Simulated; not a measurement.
# YSb: the effect of Hubbard term

The system is YSb.

```
CELL_PARAMETERS angstrom
0.00000 3.09500 3.09500
3.09500 0.00000 3.09500
3.09500 3.09500 0.00000
ATOMIC_POSITIONS crystal
Sb 0.00000 0.00000 0.00000
Y 0.50000 0.50000 0.50000
```

Alike in all runs:

- Program: an electronic-structure code
- Task: band structure
- Functional: PBEsol
- Potentials or basis: built-in PAW
- Cutoff: 420 eV (not typed: the program's choice for these potentials)
- k mesh: 8 × 8 × 8
- Occupations: fermi-dirac, width 0.05 eV
- Spin: no spin polarisation
- Path: [["G", "X", "W", "K", "G", "L", "U", "W", "L", "K"], ["U", "X"]]
- Points for each segment of the path: 14
- Hubbard projectors: ortho-atomic (the default)
- Double counting: fll (the default)

```csv
Hubbard term,pressure (GPa)
none,-2.1
Y d U = 1 eV,-0.9
Y d U = 2 eV,0.5
Y d U = 3 eV,1.9
Y d U = 4 eV,?
Y d U = 5 eV,4.8
Y d U = 6 eV,6.3
Y d U = 8 eV,9.3
```

Problem. What does the run with Hubbard term Y d U = 4 eV give?

Solution. Pressure 3.4 GPa.

Worked out: A parabola through the other rows of the pressure, of slope 1.44 GPa per eV there, gives 3.3 GPa, against the run's 3.4.

Caveats: the PAW data sets come from PBE, with cores solved anew for the run's functional, which leaves a small shift of forces and pressure; the U is typed as a test and isn't derived for this compound (some runs); U without spin polarisation on a metal has little footing (some runs).

Wall-clock times with 2 atoms in the input: PBEsol+U band structure (7 runs), 3.7 to 5.1 s each; PBEsol band structure, 4.2 s. They ran on 2 threads of Arm Neoverse V1. Launch command: `dft run input.yaml --threads 2 --pin off --max-ram 5632MiB --backend cpu --events-out ev --progress --plain --runs-dir out`. This isn't a like-for-like benchmark. The hosts were shared, so the times are rough. The program was a development build.
